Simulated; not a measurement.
## AlAu2: strain energy, fitted

AlAu2, I4/mmm, a = 3.369 Å, c = 8.906 Å. The structure is a Materials Project entry; whether it is the stable form wasn't checked. The program: PBE, PAW, 420 eV, Γ-centred 10×10×4 mesh on 6 atoms, Gaussian smearing 0.10 eV; no spin polarisation. Series: strain along c alone, the other axes held, atoms relaxed; x is the strain in per cent. y is the free energy over the unstrained cell, V0 = 16.847 Å³/atom.

```
x (%) y (meV/atom)
 -4.5         21.56
 -3.0          9.08
 -1.5             ?
  0.0          0.00
  1.5          1.93
  3.0          7.70
  4.5         16.87
```

Fit y = c2 x² + c3 x³ to the other rows, turn c2 into a modulus, and predict the missing energy.

Least squares on the rows shown. y = 0.94588 x² − 0.025740 x³. In eV per unit strain² c2 is 9.459; this is C33 with relaxed ions (E = ½ C33 V0 ε²): 2 × 9.459 × 160.2 / (16.847) = 180 GPa. At x = -1.5 the fit asked for gives 2.22 meV/atom. The run gave 2.21 meV/atom, so the fit is 0.01 meV/atom too high, within the rms miss on the fitted rows (0.10 meV/atom).

Spin–orbit coupling is left out, which can shift energies with elements as heavy as these.

Wall times with 6 atoms in the input, where recorded: PBE single point, 14 s; PBE relaxation (6 runs), 43 to 71 s each. They ran on one thread (processor not recorded). The times give a sense of scale, and aren't a controlled comparison. The program was a development build.
